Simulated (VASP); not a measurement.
## HoCd under changes of volume

One of the cells (25.936 Å³/atom); the others are scaled copies at fixed shape and fractional positions:

```
Ho Cd
1.0
     3.72946    0.00000    0.00000
     0.00000    3.72946    0.00000
     0.00000    0.00000    3.72946
Ho Cd
1 1
Direct
  0.50000 0.50000 0.50000
  0.00000 0.00000 0.00000
```

The cell comes from a database or a generator and needn't be the stable form of this composition.

* Program: VASP 6.6.1
* Functional: PBE
* Potentials or basis: VASP PAW PBE potentials, release 64 (Ho, Cd)
* Cutoff: 520 eV
* k mesh: 7 × 7 × 7
* Occupations: fermi-dirac, width 0.05 eV
* Spin: collinear spin, ferromagnetic start
* Starting moments: [4.0, 0.0] μB

| volume (Å³/atom) | energy over the lowest point (meV/atom) | pressure (GPa) |
| --- | --- | --- |
| 23.902 | 83.73 | 8.3 |
| 24.411 | ? | ? |
| 24.919 | 39.87 | 5.4 |
| 25.936 | 13.05 | 3.0 |
| 26.445 | 4.99 | 2.0 |
| 26.953 | 0.00 | 1.1 |

Problem. What does the run at 24.411 Å³/atom give?

Solution. Energy over the lowest point 59.45 meV/atom; pressure 6.8 GPa.

Worked out: A Birch-Murnaghan fit of order 3 (a polynomial in V^(-2/3)) to the other rows has its minimum at 27.65 Å³/atom, just outside them, with B0 = V·E''(V) = 41 GPa and B' = 4.7. It gives 59.41 meV/atom at 24.411 Å³/atom, against the run's 59.45, and -dE/dV = 6.9 GPa, against 6.8.

Energies are extrapolated to zero smearing.

Caveats: the magnetic or orbital state may not be the lowest; without U or exact exchange the f levels are misplaced, which can close gaps and shift moments and volumes.

Cost: 6 timed runs behind this (PBE equation of state; inputs of 2 atoms) took 59 to 71 s of wall time each (median 62 s), on one MPI rank of Intel Xeon Platinum 8488C (Sapphire Rapids). Launch command: `mpirun -np 1 vasp_std > vasp.out`. The hosts were shared, so the times are rough.
